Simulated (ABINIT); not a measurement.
# Al2O3 (Corundum) (P1) in ABINIT: single point with PBE

Aim: the single point of Al2O3 (Corundum) with PBE.

All numbers are computed with ABINIT 10.8.3 (patched build); they aren't measurements. Logs are shortened: lines on timing, memory, paths and dates and some standing lists are left out, and cuts for length are marked. The log counts tension as positive stress, the text compression.

### 1 The cell of the first run

The typed cell holds 10 atoms: a = 5.130 Å, b = 5.130 Å, c = 5.130 Å, α = 55.29°, β = 55.29°, γ = 55.29°.

### 2 Single point, PBE (atoms moved at random, drawn with an rms of 0.05 Å)

run.abi reads:

```
pp_dirpath "./"
pseudos "Al.GGA_PBE-JTH.xml, O.GGA_PBE-JTH.xml"

acell 9.6947165888 9.6947165888 9.6947165888
rprim
     0.4639661786     0.2678709981     0.8443817345
    -0.4639661786     0.2678709981     0.8443817345
     0.0000000000    -0.5357419962     0.8443817345
ntypat 2
znucl 13 8
natom 10
typat 1 1 1 1 2 2 2 2 2 2
xred
     0.8459870000     0.8545960000     0.8539410000
     0.6474350000     0.6467440000     0.6524190000
     0.1545920000     0.1515700000     0.1403040000
     0.3512580000     0.3515790000     0.3580140000
     0.0618300000     0.7443250000     0.4408120000
     0.7563880000     0.4498990000     0.0570240000
     0.4539140000     0.0528170000     0.7552610000
     0.9232460000     0.2569970000     0.5637070000
     0.2416740000     0.5552870000     0.9529980000
     0.5496100000     0.9540840000     0.2504080000
chkprim 0
chksymtnons 0
tolsym 1.0e-6

ecut 625.861884 eV
pawecutdg 45.0
pawxcdev 0

kptopt 1
ngkpt 7 7 7
nshiftk 1
shiftk 0.0 0.0 0.0

ixc 11

nband 30
occopt 3
tsmear 0.00183747

nstep 100
tolvrs 1.0e-9

iomode 3
prtwf 0
prteig 0
prtebands 0
enunit 1
prtden 1
prtvha 1
prtvclmb 1
prtpot 1
```

Potentials or basis: JTH PAW PBE v2.0.

The run is started by

```console
abinit run.abi > log 2>&1
```

run.abo:

```text
.Version 10.8.3 of ABINIT
 Symmetries : space group P1 (#  1); Bravais aP (primitive triclinic)
================================================================================
 Values of the parameters that define the memory need of the present run
     intxc =       0    ionmov =       0      iscf =      17    lmnmax =       8
     lnmax =       4     mgfft =      45  mpssoang =       2    mqgrid =    3001
     natom =      10  nloc_mem =       2    nspden =       1   nspinor =       1
    nsppol =       1      nsym =       1    n1xccc =       1    ntypat =       2
    occopt =       3   xclevel =       2
       mpw =        3059          nfft =       91125          nkpt =         172
 PAW method is used; the additional fine FFT grid is defined by:
   mgfftf=        60    nfftf =    216000
================================================================================
================================================================================

--------------------------------------------------------------------------------
------------- Echo of variables that govern the present computation ------------
--------------------------------------------------------------------------------
 -outvars: echo values of preprocessed input variables --------
            acell      9.6947165888E+00  9.6947165888E+00  9.6947165888E+00 Bohr
              amu      2.69815390E+01  1.59994000E+01
          chkprim           0
      chksymtnons           0
             ecut      2.30000000E+01 Hartree
           enunit           1
                       outvar_i_n : Printing only first  50 k-points.
              ixc          11
                       outvar_i_n : Printing only first  50 k-points.
         kptrlatt        7    0    0      0    7    0      0    0    7
          kptrlen      6.29722885E+01
            natom          10
            nband          30
            ngfft          45      45      45
          ngfftdg          60      60      60
             nkpt         172
            nstep         100
             nsym           1
           ntypat           2
                       prtocc : prtvol=0, do not print more k-points.
           occopt           3
        pawecutdg      4.50000000E+01 Hartree
         pawxcdev           0
        prtebands           0
           prteig           0
           prtpot           1
         prtvclmb           1
           prtvha           1
            prtwf           0
            rprim      4.6396617860E-01  2.6787099810E-01  8.4438173450E-01
                      -4.6396617860E-01  2.6787099810E-01  8.4438173450E-01
                       0.0000000000E+00 -5.3574199620E-01  8.4438173450E-01
          spgroup           1
           tolsym      1.00000000E-06
           tolvrs      1.00000000E-09
           tsmear      1.83747000E-03 Hartree
            typat      1  1  1  1  2  2  2  2  2  2
           useylm           1
                       outvars : Printing only first  50 k-points.
           xangst     -2.0491572237E-02 -1.0030562996E-02  1.1065857358E+01
                       1.6447527489E-03 -1.4648002600E-02  8.4324029842E+00
                       7.1931154954E-03  3.5117277272E-02  1.9340311820E+00
                      -7.6406024951E-04 -1.8127573159E-02  4.5954650823E+00
                      -1.6245087227E+00 -1.0371236591E-01  5.4016947783E+00
                       7.2952044178E-01  1.5009963141E+00  5.4724948070E+00
                       9.5471113364E-01 -1.3794477135E+00  5.4667810749E+00
                       1.5858391812E+00  7.2599618103E-02  7.5545588685E+00
                      -7.4647734277E-01 -1.5240780152E+00  7.5805890553E+00
                      -9.6274923788E-01  1.3781930342E+00  7.5985359789E+00
            xcart     -3.8723459417E-02 -1.8955016952E-02  2.0911439755E+01
                       3.1081322403E-03 -2.7680713206E-02  1.5934932223E+01
                       1.3593018278E-02  6.6362036332E-02  3.6547892529E+00
                      -1.4438646153E-03 -3.4256148597E-02  8.6841704267E+00
                      -3.0698765751E+00 -1.9598796744E-01  1.0207723747E+01
                       1.3785938382E+00  2.8364719496E+00  1.0341516411E+01
                       1.8041425719E+00 -2.6067783835E+00  1.0330719022E+01
                       2.9968017323E+00  1.3719339506E-01  1.4276047264E+01
                      -1.4106377370E+00 -2.8800900432E+00  1.4325237188E+01
                      -1.8193323875E+00  2.6044073833E+00  1.4359151958E+01
             xred      8.4598700000E-01  8.5459600000E-01  8.5394100000E-01
                       6.4743500000E-01  6.4674400000E-01  6.5241900000E-01
                       1.5459200000E-01  1.5157000000E-01  1.4030400000E-01
                       3.5125800000E-01  3.5157900000E-01  3.5801400000E-01
                       6.1830000000E-02  7.4432500000E-01  4.4081200000E-01
[... 189 lines left out ...]
    9     -0.74647734277264    -1.52407801516665     7.58058905530664
   10     -0.96274923788433     1.37819303420929     7.59853597889522

 cartesian forces (hartree/bohr) at end:
    1      0.00798234973508     0.00249554269717     0.00918649304529
    2     -0.00609392164641     0.00021880100364    -0.00281229910021
    3     -0.00479140733956    -0.01829784610816     0.00431200879176
    4      0.00457362192028     0.00523990785130    -0.00373345861674
    5     -0.01191396657910     0.00145623727148     0.00939627456118
    6     -0.00383228260243    -0.00978158533301    -0.01822076304189
    7     -0.01033426459327     0.00739790635125    -0.02225681044333
    8      0.01916723246138     0.00696997710609     0.00744569953394
    9      0.00036659924814     0.01459919398993     0.00961571907857
   10      0.00487603939588    -0.01029813482968     0.00706713619143
 frms,max,avg= 9.8769411E-03 2.2256810E-02   1.328E-07  1.390E-07 -4.027E-06 h/b

 cartesian forces (eV/Angstrom) at end:
    1      0.41046892697523     0.12832596505085     0.47238846556594
    2     -0.31336205030975     0.01125119998071    -0.14461423419276
    3     -0.24638407168831    -0.94091307788335     0.22173240719879
    4      0.23518509515550     0.26944689528217    -0.19198216104028
    5     -0.61264079375639     0.07488273128629     0.48317586483892
    6     -0.19706389470427    -0.50298934136079    -0.93694930724567
    7     -0.53140925159380     0.38041563983549    -1.14449120920095
    8      0.98561872163211     0.35841063330070     0.38287326410248
    9      0.01885129128726     0.75072073895909     0.49446015562684
   10      0.25073602700242    -0.52955138445115     0.36340675434669
 frms,max,avg= 5.0789273E-01 1.1444912E+00   6.827E-06  7.147E-06 -2.071E-04 e/A
 length scales=  9.694716588800  9.694716588800  9.694716588800 bohr
              =  5.130223081476  5.130223081476  5.130223081476 angstroms
 Fermi (or HOMO) energy (eV) =   8.44626   Average Vxc (eV)= -11.36871
 Eigenvalues (   eV  ) for nkpt= 172  k points:
 kpt#   1, nband= 30, wtk=  0.00292, kpt=  0.0000  0.0000  0.0000 (reduced coord)
 -12.15666   -9.84894   -9.63154   -9.42504   -9.21509   -9.13465    0.19764    1.16893
   1.45143    1.69569    2.66292    2.71168    2.85646    3.82444    4.18543    5.64743
   5.75770    5.78689    5.87925    6.53644    6.70238    6.96363    7.11173    7.22613
  13.29402   16.20406   17.80886   18.45085   18.51173   18.88964
 prteigrs : prtvol=0 or 1, do not print more k-points.

--- !EnergyTerms
iteration_state     : {dtset: 1, }
comment             : Components of total free energy in Hartree
kinetic             :  5.07733789094560E+01
hartree             :  2.71762861607687E+01
xc                  : -2.26026935312799E+01
Ewald energy        : -8.79976668752034E+01
psp_core            :  1.08284357091361E+00
local_psp           : -8.33353595061276E+01
PAW spherical_terms :  8.95992921346243E+00
internal            : -1.05943282058010E+02
'-kT*entropy'       : -5.64238677254191E-14
total_energy        : -1.05943282058010E+02
total_energy_eV     : -2.88286356824743E+03
...

--- !EnergyTermsDC
iteration_state     : {dtset: 1, }
comment             : '"Double-counting" decomposition of free energy'
band_energy         :  1.33335998703139E+00
Ewald energy        : -8.79976668752034E+01
psp_core            :  1.08284357091361E+00
xc_dc               : -2.15383216292974E+01
PAW spherical_terms :  1.17650203833197E+00
internal            : -1.05943282908224E+02
'-kT*entropy'       : -5.64238677254191E-14
total_energy_dc     : -1.05943282908224E+02
total_energy_dc_eV  : -2.88286359138292E+03
...

--- !EnergyTermsWithPAWCore
iteration_state     : {dtset: 1, }
comment             : 'Components of total free energy, including PAW core contributions'
Total energy        : -1.42348455899881E+03
Total energy DC     : -1.42348455984902E+03
Total energy (eV)   : -3.87349881501066E+04
Total energy DC (eV): -3.87349881732421E+04
...

 Cartesian components of stress tensor (hartree/bohr^3)
  sigma(1 1)= -3.26126938E-04  sigma(3 2)=  2.14897701E-05
  sigma(2 2)= -2.41670199E-04  sigma(3 1)=  2.96502381E-05
  sigma(3 3)= -2.67298847E-04  sigma(2 1)= -1.20079306E-05

-Cartesian components of stress tensor (GPa)         [Pressure=  8.1898E+00 GPa]
- sigma(1 1)= -9.59498577E+00  sigma(3 2)=  6.32250866E-01
- sigma(2 2)= -7.11018274E+00  sigma(3 1)=  8.72340121E-01
- sigma(3 3)= -7.86420359E+00  sigma(2 1)= -3.53285514E-01

== END DATASET(S) ==============================================================
================================================================================

 -outvars: echo values of variables after computation  --------
            acell      9.6947165888E+00  9.6947165888E+00  9.6947165888E+00 Bohr
           etotal     -1.0594328291E+02
            fcart      7.9823497351E-03  2.4955426972E-03  9.1864930453E-03
                      -6.0939216464E-03  2.1880100364E-04 -2.8122991002E-03
                      -4.7914073396E-03 -1.8297846108E-02  4.3120087918E-03
                       4.5736219203E-03  5.2399078513E-03 -3.7334586167E-03
                      -1.1913966579E-02  1.4562372715E-03  9.3962745612E-03
                      -3.8322826024E-03 -9.7815853330E-03 -1.8220763042E-02
                      -1.0334264593E-02  7.3979063512E-03 -2.2256810443E-02
                       1.9167232461E-02  6.9699771061E-03  7.4456995339E-03
                       3.6659924814E-04  1.4599193990E-02  9.6157190786E-03
                       4.8760393959E-03 -1.0298134830E-02  7.0671361914E-03
            rprim      4.6396617860E-01  2.6787099810E-01  8.4438173450E-01
                      -4.6396617860E-01  2.6787099810E-01  8.4438173450E-01
                       0.0000000000E+00 -5.3574199620E-01  8.4438173450E-01
           strten     -3.2612693772E-04 -2.4167019912E-04 -2.6729884704E-04
                       2.1489770138E-05  2.9650238071E-05 -1.2007930552E-05
           xangst     -2.0491572237E-02 -1.0030562996E-02  1.1065857358E+01
                       1.6447527489E-03 -1.4648002600E-02  8.4324029842E+00
                       7.1931154954E-03  3.5117277272E-02  1.9340311820E+00
                      -7.6406024951E-04 -1.8127573159E-02  4.5954650823E+00
                      -1.6245087227E+00 -1.0371236591E-01  5.4016947783E+00
                       7.2952044178E-01  1.5009963141E+00  5.4724948070E+00
                       9.5471113364E-01 -1.3794477135E+00  5.4667810749E+00
                       1.5858391812E+00  7.2599618103E-02  7.5545588685E+00
                      -7.4647734277E-01 -1.5240780152E+00  7.5805890553E+00
                      -9.6274923788E-01  1.3781930342E+00  7.5985359789E+00
             xred      8.4598700000E-01  8.5459600000E-01  8.5394100000E-01
                       6.4743500000E-01  6.4674400000E-01  6.5241900000E-01
                       1.5459200000E-01  1.5157000000E-01  1.4030400000E-01
                       3.5125800000E-01  3.5157900000E-01  3.5801400000E-01
                       6.1830000000E-02  7.4432500000E-01  4.4081200000E-01
                       7.5638800000E-01  4.4989900000E-01  5.7024000000E-02
                       4.5391400000E-01  5.2817000000E-02  7.5526100000E-01
                       9.2324600000E-01  2.5699700000E-01  5.6370700000E-01
                       2.4167400000E-01  5.5528700000E-01  9.5299800000E-01
                       5.4961000000E-01  9.5408400000E-01  2.5040800000E-01
 Calculation completed.
```

Wall time 14 min (1 thread of Arm Neoverse V2, shared host); peak memory 0.5 GiB.

Results:

```
Free energy                                           : -2882.8636 eV
Pressure                                              : 8.2 GPa
Largest force                                         : 1.318 eV/Å
Band gap on the k mesh                                : 6.07 eV, direct
Valence electrons inside the program's atomic spheres : Al 0.89, 0.86, 0.88, 0.85; O 4.68, 4.69, 4.71
```

Forces in eV/Å, atoms in the order of the input:
```
Al   0.410  0.128  0.472
Al  -0.313  0.011 -0.145
Al  -0.246 -0.941  0.222
Al   0.235  0.269 -0.192
O   -0.613  0.075  0.483
O   -0.197 -0.503 -0.937
O   -0.531  0.380 -1.144
O    0.986  0.358  0.383
O    0.019  0.751  0.494
O    0.251 -0.530  0.363
```

Stress tensor (GPa, compression positive):
```
 9.59  0.35 -0.87
 0.35  7.11 -0.63
-0.87 -0.63  7.86
```

Levels at points of the mesh, in eV from the valence-band top:
```
           k point  band 22  band 23  band 24  band 25  band 26  band 27
(0.00, 0.00, 0.00)    -0.26    -0.11     0.00     6.07     8.98    10.58
```

Caveat: an odd mesh through Γ misses points on the zone boundary, where band edges often lie.
